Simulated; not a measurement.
# Ge₃N₄ — quadrupolar parameters

The cell is a structure deposited in the COD, atoms as given.

Space group I-43d (No. 220); a = 6.8652 Å.

```csv
site,Wyckoff,site symmetry,x,y,z
Ge,12b,-4..,0.3750,0.5000,0.7500
N,16c,.3.,0.2776,0.2776,0.2776
```

One atom of each set is listed; the run and its k-mesh use a cell of 14 atoms with edges of 5.95, 5.95, 5.95 Å.

All values are calculated (DFT, PBE, plane waves and PAW, scalar-relativistic, 420 eV cutoff, Γ-centred 6×6×6 k-points, Fermi–Dirac smearing 0.02 eV), not measured.

Conventions: |V_zz| ≥ |V_yy| ≥ |V_xx|, η = (V_xx − V_yy)/V_zz, C_Q = eQV_zz/h.

⁷³Ge: I = 9/2, Q = -196.0 mb; ¹⁴N: I = 1, Q = 20.44 mb. Nuclear quadrupole moments: year-2017 set (Pyykkö).

Task: What field gradients does the calculation give at each kind of site?

Result: 

```
site  atoms     first shell  V_zz (10²¹ V/m²)     η  C_Q (MHz)
  Ge      6   4 N at 1.86 Å              0.11  0.00     -0.499
   N      8  3 Ge at 1.86 Å             -8.73  0.00      -4.31
```

An axis of threefold or higher order runs through Ge and N, so V_zz lies along it and η is zero.

The run behind this (14 atoms in its input) needed 8.7 s (wall time) on 4 threads of Arm Neoverse V1, with a peak memory of 0.62 GiB. Launch command: `dft run input.yaml --threads 4 --pin off --max-ram 8192MiB --backend cpu --events-out ev --progress --plain --runs-dir out`. The host was shared, so the time is rough. The program was a development build.
